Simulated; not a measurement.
## SnP3 (R-3m) by several functionals

All numbers come from a plane-wave code. Non-magnetic throughout; all numbers are computed.

The cell is SnP3 (started from an entry of an open crystallographic database); cell and atoms were relaxed with r2SCAN. It is trigonal, R-3m (No. 166); a = 7.391 Å, c = 10.729 Å in the conventional setting, 21.15 Å³ an atom. Around Sn lie 6 P at 2.68–2.96 Å; around P lie 2 P at 2.23 Å and 2 Sn at 2.68–2.96 Å.

```cif
data_structure
_symmetry_space_group_name_H-M 'R-3m:H'
_symmetry_Int_Tables_number 166
_cell_length_a 7.3907
_cell_length_b 7.3907
_cell_length_c 10.7288
_cell_angle_alpha 90.000
_cell_angle_beta 90.000
_cell_angle_gamma 120.000
_cell_volume 507.51
loop_
_atom_site_label
_atom_site_type_symbol
_atom_site_symmetry_multiplicity
_atom_site_Wyckoff_symbol
_atom_site_fract_x
_atom_site_fract_y
_atom_site_fract_z
_atom_site_occupancy
Sn1 Sn 6 c 0.33333 0.66667 0.92148 1
P1 P 18 h 0.51308 0.48692 0.28460 1
```

Relaxed lattice by functional, symmetry kept:

| functional | k mesh | a (Å) | c (Å) | volume (Å³/atom) |
| --- | --- | --- | --- | --- |
| PBE | 4×4×4 | 7.441 | 10.762 | 21.50 |
| r2SCAN | 4×4×4 | 7.391 | 10.729 | 21.15 |

Gaps on the r2SCAN cell, each the least over its mesh and the special points:

| level | k mesh | gap (eV) | kind | edges | least direct gap (eV) |
| --- | --- | --- | --- | --- | --- |
| PBE | 6×6×6 | none (overlap 2.29) | – | – | – |
| PBE+SOC | 6×6×6 | none (overlap 2.20) | – | – | – |
| r2SCAN | 6×6×6 | none (overlap 2.61) | – | – | – |

All runs use a smearing of 0.02 eV.
Wave cutoffs: 420 eV, 500 eV (r2SCAN).

r2SCAN gives no gap: the lowest nominally empty band dips 2.61 eV below the top of the last filled one (its bottom at Γ, the top at H₂), so the cell is a metal or semimetal at this level. PBE+SOC gives no gap: the lowest nominally empty band dips 2.20 eV below the top of the last filled one (its bottom at Γ, the top at H₂), so the cell is a metal or semimetal at this level.

No level opens a gap, but no hybrid is among them, and semilocal functionals can close a real gap.

Only the levels marked +SOC include spin-orbit coupling.

Cost: 5 timed runs behind this (inputs of 8 atoms) took 8.5 to 26 s of wall time each (median 13 s), on 2 threads of AMD EPYC 7R13 (Zen 3), plus one NVIDIA H100 GPU for one of the runs. Of these: PBE band structure, 8.5 s on 2 threads; r2SCAN single point, 12 s on 2 threads; PBE relaxation, 13 s on 2 threads; r2SCAN relaxation, 26 s on 2 threads. Launch command of the longest: `dft run input.yaml --threads 2 --pin off --max-ram 29491MiB --backend cpu --events-out ev --progress --plain --runs-dir out`. Each time covers all that its run computed. The hosts were shared with other jobs. The program was a development build.
